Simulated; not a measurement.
## SnSO4: a ladder of calculations

Cell of run 1: a COD entry.

```cif
data_SnSO4
_symmetry_space_group_name_H-M 'Pnma'
_symmetry_Int_Tables_number 62
_cell_length_a 8.7990
_cell_length_b 5.3190
_cell_length_c 7.1150
_cell_angle_alpha 90.000
_cell_angle_beta 90.000
_cell_angle_gamma 90.000
loop_
_atom_site_label
_atom_site_type_symbol
_atom_site_symmetry_multiplicity
_atom_site_Wyckoff_symbol
_atom_site_fract_x
_atom_site_fract_y
_atom_site_fract_z
Sn Sn 4 c 0.2080 0.2500 0.2220
S S 4 c 0.0690 0.2500 0.6940
O9 O 4 c 0.9170 0.2500 0.5970
O13 O 4 c 0.1940 0.2500 0.5500
O17 O 8 d 0.0880 0.0200 0.8190
```

One atom of each set is listed.

Relaxed positions (PBE, cell held):

Sn (0.2144, 0.2500, 0.2159)
S (0.0724, 0.2500, 0.6826)
O9 (0.9192, 0.2500, 0.6002)
O13 (0.1981, 0.2500, 0.5385)
O17 (0.0937, 0.0200, 0.8033)

All runs are DFT with the program (plane waves and PAW, scalar-relativistic unless spin–orbit coupling is named, Γ-centred meshes, Fermi–Dirac smearing where given) in this cell.

Run 1: PBE, atoms as given; 420 eV, 3×5×4 k-points, smearing 0.02 eV.
Run 2: PBE, atoms relaxed; 420 eV, 3×5×4 k-points, smearing 0.02 eV.
Run 3: r2SCAN, at the relaxed atoms; 500 eV, 3×5×4 k-points, smearing 0.02 eV.

(1) What does each run give, and what moves the gradients most?

## Answers

(1) 

```json
{"run": "1", "Sn V_zz (η)": "-10.59 (0.15)", "O9 V_zz (η)": "14.41 (0.02)", "O17 V_zz (η)": "13.62 (0.26)"}
{"run": "2", "Sn V_zz (η)": "-13.49 (0.02)", "O9 V_zz (η)": "13.16 (0.08)", "O17 V_zz (η)": "13.29 (0.28)"}
{"run": "3", "Sn V_zz (η)": "-14.42 (0.02)", "O9 V_zz (η)": "13.59 (0.08)", "O17 V_zz (η)": "13.81 (0.27)"}
```

V_zz in 10²¹ V/m²; 3 of the 5 sets of like atoms are followed. Against run 1, the gradient tensors on these sites move by at most 3.11 in run 2 (Sn), 3.96 in run 3 (Sn). Taken one at a time, the positions of the atoms (as given or relaxed) move the tensors on these sites by up to 3.11 (largest principal value of the change, on Sn), the functional (r2SCAN with its higher cutoff) by 0.95 (Sn).

Without spin–orbit coupling (the program notes it for Sn) the gradients can shift by some per cent, and by up to a factor of two, as the program warns. With these PAW files V_zz is typically within 2 to 3 % of all-electron values, but misses above 10 % occur on Sn. In runs 1, 3 the atoms aren't at the calculated equilibrium (largest force 1.5, 0.69 eV/Å).

Cost: 3 timed runs behind this (inputs of 24 atoms) took 66 s to 4.6 min of wall time each, on one thread of Arm Neoverse V2. Launch command: `dft run input.yaml --threads 1 --pin off --max-ram 3072MiB --backend cpu --events-out ev --progress --plain --runs-dir out`. The hosts were shared, and the program was a development build.
